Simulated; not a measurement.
Bi: the effect of functional

Crystal: Bi.

```
Bi
1.0
     3.19461    0.00000    0.00000
     0.00000    3.17810    0.00000
    -0.07937    0.00000    6.35680
Bi
2
Direct
  0.54425 0.00000 0.74958
  0.45575 0.00000 0.25042
```

This isn't the form of Bi at room conditions, which is rhombohedral.

The cell isn't the ideal one: volume scaled by 0.96.

Alike in all runs:

| Property | Result |
| --- | --- |
| Program | unnamed code |
| Task | single point |
| Potentials or basis | all-electron LAPW, scalar-relativistic |
| Cutoff | 195 eV (chosen from the basis error) |
| Basis error allowed | 0.001 eV/atom |
| k mesh | 8 × 8 × 4 |
| Occupations | fermi-dirac, width 0.05 eV |
| Spin | no spin polarisation |

**Question.** One run gave: pressure 0.5 GPa; largest force 0.01 eV/Å. Which functional did it use?
A. LDA
B. PBEsol
C. r2SCAN

**Answer.** A.

```tsv
functional	pressure (GPa)	largest force (eV/Å)
LDA	0.5	0.01
PBEsol	1.9	0.02
r2SCAN	3.7	0.02
```

Runs at the PBE level aren't shown here.

Wall times with 2 atoms in the input: LDA single point, 21 s; PBEsol single point, 22 s; r2SCAN single point, 25 s. They ran on one thread of Intel Xeon Platinum 8488C (Sapphire Rapids). Each time covers all that its run computed. The hosts were shared, and the program was a development build.
